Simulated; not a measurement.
**TeRh (P6_3/mmc), axial (c/a) deformation path**

The calculation used DFT PBE, scalar-relativistic, plane waves, PAW. Cutoff 420 eV, Γ-centred 15×15×10 k-points, Gaussian smearing of 0.15 eV. No spin polarisation. Energies are free energies at this smearing, counted from the undisturbed cell; pressure is positive in compression.

Reference structure (as given, not relaxed at this level; it stands at 5.9 GPa, and it needn't be the usual structure):

```
CELL_PARAMETERS angstrom
3.99000 0.00000 0.00000
-1.99500 3.45544 0.00000
0.00000 0.00000 5.66000
ATOMIC_POSITIONS crystal
Te 0.33333 0.66667 0.25000
Te 0.66667 0.33333 0.75000
Rh 0.00000 0.00000 0.00000
Rh 0.00000 0.00000 0.50000
```

At fixed volume and fractional coordinates, lengths along (0.000, 0.000, 1.000) are scaled against those across it; ρ is that ratio over its starting value. The cell is metallic on the mesh throughout.

```tsv
ρ	ΔE (meV/atom)	pressure (GPa)
0.850	146.9	9.0
0.920	?	?
1.000	0.0	5.9
1.100	39.2	5.9
1.200	99.1	6.0
```

Problem. Give the withheld values.

Solution. ΔE (meV/atom) at ρ = 0.920: 30.3; pressure (GPa) at ρ = 0.920: 6.6.

Cost: 5 of the runs behind this (PBE single point; inputs of 4 atoms) took 37 to 41 s of wall time each (median 40 s), on one thread (processor not recorded). The program was a development build.
